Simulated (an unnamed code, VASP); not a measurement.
**GaP in VASP and in the unnamed code**

```
Ga P
1.0
     0.06827    2.72541    2.72541
     2.72541    0.06827    2.72541
     2.79368    2.79368    0.00000
Ga P
1 1
Direct
  0.00332 0.00332 0.99668
  0.24668 0.24668 0.25332
```

Change from the starting cell: shear_xy strain +5.0%.

Alike in both runs: task single point; functional r2SCAN; k mesh 8 × 8 × 8; no spin polarisation.

```csv
,VASP,unnamed code
version,VASP 6.6.1,unnamed code
potentials or method,"VASP PAW PBE potentials, release 64 (Ga_d, P)","plane waves, PAW"
plane-wave cutoff (eV),520,500
occupations,"gaussian, width 0.01 eV",fixed
valence electrons in the cell,18,18
```

|  | VASP | unnamed code | unnamed code less VASP |
| --- | --- | --- | --- |
| gap on the k mesh at the Fermi level (eV) | 1.36 | 1.36 | -0.003 |
| pressure (GPa) | 0.1 | 0.1 | +0.03 |
| largest component of the traceless stress (GPa) | 3.68 | 3.67 | -0.009 |

Caveats: the PAW data sets were made with another functional, which shifts forces and pressure a little (VASP). A k mesh can miss the band edges.

How long it took:

- unnamed code: 1.3 s of wall time on 4 threads of an AMD EPYC 9R45 (Zen 5), started by `dft run input.yaml --threads 4 --pin off --max-ram 4608MiB --backend cpu --events-out ev --progress --plain --runs-dir out`.

Each time is that of a single run on a shared host, so it is rough. A run may also have computed things that aren't shown. The unnamed code was a development build. These times show the scale of the cost.
